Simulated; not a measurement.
## HfS2 under changes of volume

One of the cells (23.157 Å³/atom); the others are scaled copies at fixed shape and fractional positions:

```xyz
3
Lattice="3.6397 0.0000 0.0000 -1.8198 3.1520 0.0000 0.0000 0.0000 6.0556" Properties=species:S:1:pos:R:3 pbc="T T T"
Hf    0.0000    0.0000    0.0000
S     0.0000    2.1014    1.4294
S     1.8198    1.0507    4.6262
```

The cell is a database's computed one.

| Item | Value |
| --- | --- |
| Program | unnamed code |
| Functional | PBE |
| Potentials or basis | built-in PAW |
| Cutoff | 420 eV (not typed: the program's choice for these potentials) |
| k mesh | 8 × 8 × 5 |
| Occupations | fermi-dirac, width 0.05 eV |
| Spin | no spin polarisation |

| volume (Å³/atom) | energy over the lowest point (meV/atom) | pressure (GPa) | gap on the mesh (eV) | largest force (eV/Å) |
| --- | --- | --- | --- | --- |
| 21.768 | 46.95 | 8.7 | 1.12 | 1.043 |
| 22.231 | 25.50 | 6.2 | 1.15 | 0.747 |
| 22.694 | 10.94 | 3.9 | 1.18 | 0.472 |
| 23.157 | ? | ? | ? | ? |
| 23.620 | 0.00 | 0.0 | 1.22 | 0.022 |
| 24.084 | 2.50 | -1.7 | 1.24 | 0.244 |
| 24.547 | 9.64 | -3.2 | 1.26 | 0.451 |

Question: What does the run at 23.157 Å³/atom give?

Answer: Energy over the lowest point 2.64 meV/atom; pressure 1.9 GPa; gap on the mesh 1.20 eV; largest force 0.216 eV/Å.

Worked out: A Birch-Murnaghan fit of order 3 (a polynomial in V^(-2/3)) to the other rows has its minimum at 23.62 Å³/atom with B0 = V·E''(V) = 90 GPa and B' = 4.0 at fixed shape and positions, which overstates the stiffness. It gives 2.64 meV/atom at 23.157 Å³/atom, against the run's 2.64, and -dE/dV = 1.9 GPa, against 1.9. A straight line through the other rows of the gap, of slope 1.14 eV per unit of ln V, gives 1.20 eV, against the run's 1.20.

Energies are extrapolated to zero smearing.

Caveats: odd divisions of the mesh miss points on the zone boundary, where band edges often lie, so the gap on the mesh can be too wide; spin-orbit coupling is left out, which moves the levels of the heavy elements; this functional lacks dispersion, which binds the layers, so the pressure and a relaxed spacing across them are unreliable; forces of over 1 eV/Å show positions far from the minimum, so gaps and moduli don't describe the material at rest (some runs).

A mesh can miss the band edges.

Run times: 7 timed runs behind this (PBE single point; inputs of 3 atoms) took 2.9 to 4.7 s of wall time each (median 3 s), on one thread of Intel Xeon at 2.3 GHz. Launch command: `dft run input.yaml --threads 1 --pin off --max-ram 3584MiB --backend cpu --events-out ev --progress --plain --runs-dir out`. The hosts were shared, and the program was a development build.
